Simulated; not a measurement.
## NaTeH₆O₆F: field gradients at two levels of theory

Cell: a computed structure from the Materials Project (it need not be an observed phase).

Space group R3:H (No. 146); a = 6.1034, c = 13.4756 Å, γ = 120.00°.

```csv
site,Wyckoff,site symmetry,x,y,z
Na,3a,3.,0.0000,0.0000,0.6238
Te,3a,3.,0.0000,0.0000,0.9972
H3,9b,1,0.4591,0.4795,0.5244
H6,9b,1,0.7803,0.7415,0.4209
O9,9b,1,0.3503,0.4085,0.5849
O12,9b,1,0.6165,0.5702,0.4125
F,3a,3.,0.0000,0.0000,0.4439
```

One atom of each set is listed; the run and its k-mesh use a cell of 15 atoms with edges of 5.71, 5.71, 5.71 Å.

First run. The numbers come from a DFT calculation (PBE, plane waves and PAW, scalar-relativistic, 420 eV cutoff, Γ-centred 4×4×4 k-points, Fermi–Dirac smearing 0.02 eV).

```tsv
site	V_zz (10²¹ V/m²)	η
Na	0.15	0.00
Te	-2.89	0.00
H3	2.91	0.13
H6	2.12	0.15
O9	-12.65	0.91
O12	-11.76	0.93
F	-4.97	0.00
```

Second run. The same atoms and settings, except that the functional is r2SCAN and the cutoff is 500 eV.

**Question.** What does the second run give?

**Answer.** 

| site | V_zz | η | change of V_zz |
| --- | --- | --- | --- |
| Na | 0.16 | 0.00 | +0.01 |
| Te | -2.70 | 0.00 | +0.19 |
| H3 | 2.81 | 0.14 | -0.10 |
| H6 | 2.02 | 0.16 | -0.10 |
| O9 | -12.87 | 0.91 | -0.22 |
| O12 | -12.02 | 0.93 | -0.26 |
| F | -4.81 | 0.00 | +0.16 |

The largest change of V_zz is on O12, from -11.76 to -12.02. In per cent, |V_zz| changes by -7 on Te, -5 to -3 on H, +2 on O, -3 on F (all sites that start above 0.5).

Without spin–orbit coupling the gradients at and beside Te can be off by some per cent, at some sites by more.
For the second run: At this cell the principal stresses reach 5 GPa in size with r2SCAN, which can matter for small gradients. The largest force is 0.6 eV/Å, so the atoms aren't at the calculated equilibrium and relaxing them would move these values.

Of two timed runs behind this (inputs of 15 atoms), the shorter took 20 s of wall time and the longer 41 s, on one thread of Arm Neoverse V1. Launch command: `dft run input.yaml --threads 1 --pin off --max-ram 2560MiB --backend cpu --events-out ev --progress --plain --runs-dir out`. The hosts were shared, so the times are rough. The program was a development build.
